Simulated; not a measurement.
Theory: DFT PBE, scalar-relativistic, plane waves, PAW. All cells share a 420 eV cutoff and Γ-centred k meshes spaced at most about 0.3 Å⁻¹ (about 0.25 or finer for metals, 2π included). No spin polarisation.

All energies are static (0 K, no zero-point motion).

Compare these two cells of Ta₃Sb, each relaxed at this level.

A. Space group Pm-3m (No. 221), cubic, a = 4.214 Å. Ta has 4 Sb at 2.98 Å and 8 Ta at 2.98 Å; Sb is surrounded by 12 Ta at 2.98 Å.

B. Space group Pm-3n (No. 223), cubic, a = 5.297 Å. Ta is surrounded by 2 Ta at 2.65 Å, 4 Sb at 2.96 Å and 8 Ta at 3.24 Å; Sb has 12 Ta at 2.96 Å.

**Question.** Which form is favoured at zero pressure, and by what margin per atom?

**Answer.** B is lower, by 116 meV/atom. A has the Cu3Au (L1_2) type, space group Pm-3m (No. 221), 18.7 Å³/atom and no gap on its mesh; B has the A15 type, space group Pm-3n (No. 223), 18.6 Å³/atom and no gap. Origin: A, invented; B, reached from a cell as deposited in COD, among other starts.

These runs have no spin–orbit coupling, which can matter for Sb and Ta. Cells relaxed within their symmetry can be saddle points.
